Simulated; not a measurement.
Debugging a supercell folding check of LuSe, space group Fm-3m (unnamed code through its Python package).

`POSCAR`
```text
LuSe
1.0
   0.00000000    2.78800000    2.78800000
   2.78800000    0.00000000    2.78800000
   2.78800000    2.78800000    0.00000000
Lu Se
1 1
Direct
   0.00000000    0.00000000    0.00000000
   0.50000000    0.50000000    0.50000000
```

The script, `fold.py`:
```python
import dft as az
from ase.io import read

atoms = read('POSCAR', format='vasp')
cell = az.Crystal.from_ase(atoms)

mesh = (6, 6, 6)
rows = []
for repeats in [(1, 1, 1), (1, 2, 1), (2, 2, 1)]:
    calculation = (
        cell.supercell(*repeats).calculation()
        .functional('r2scan')
        .basis(500)
        .occupations('fermi_dirac')
        .relax()
        .elastic('clamped_ion')
        .kpoints(*(k // n for k, n in zip(mesh, repeats)))
    )
    rep = calculation.run(threads=1, pin='off').report
    n = len(rep['lattice']['sites'])
    rows.append((repeats, n, rep['free_energy_ev'] / n, rep['fermi_energy_ev'], rep['n_kpoints'], rep['n_symmetry_ops']))
for row in rows:
    print('; '.join(f'{name} = {round(v, 4) if isinstance(v, float) else v}' for name, v in zip(['repeats', 'atoms', 'F/atom eV', 'Fermi level eV', 'k-points', 'symmetry operations'], row)))
```

```console
$ python fold.py
Traceback (most recent call last):
  File "fold.py", line 16, in <module>
    .elastic('clamped_ion')
     ~~~~~~~^^^^^^^^^^^^^^^
  ...
dft.errors.InputError: .elastic: this is already a relax run, and a run has one kind. Branch from the calculation before .relax(…) to get a elastic run with the same settings
$ echo $?
1
```
(Library frames cut from the traceback.)

Why does it end like this?

The fault: two kinds of run are asked of one calculation. The change:

```diff
--- before
+++ after
@@ -14,4 +14,2 @@
         .occupations('fermi_dirac')
-        .relax()
-        .elastic('clamped_ion')
         .kpoints(*(k // n for k, n in zip(mesh, repeats)))
```

With that change:

```console
$ python fold.py
repeats = (1, 1, 1); atoms = 2; F/atom eV = -10112.6943; Fermi level eV = 16.4806; k-points = 16; symmetry operations = 48
repeats = (1, 2, 1); atoms = 4; F/atom eV = -10112.6943; Fermi level eV = 16.4806; k-points = 16; symmetry operations = 24
repeats = (2, 2, 1); atoms = 8; F/atom eV = -10112.6943; Fermi level eV = 16.4806; k-points = 16; symmetry operations = 32
```

What to keep in mind:
- Absolute energies stand on the zero of these potentials, so only differences at equal settings mean something.
- For a metal this k-point mesh is coarse: on a finer one energies can move by several to tens of meV an atom and pressures by half a GPa or more, differences at one mesh by less.
- The structure is a deposited one; some such entries were measured under pressure or heat, so a shift against it needn't be the functional's error alone.
- The count of operations in a supercell holds its pure translations too, and an uneven repeat can lower the point group.
- Hardware and time: 39 s on 1 thread of Arm Neoverse V2 (shared host), peak memory 1.1 GiB.

(Lines on the test bed's own set-up are left out of the output.)
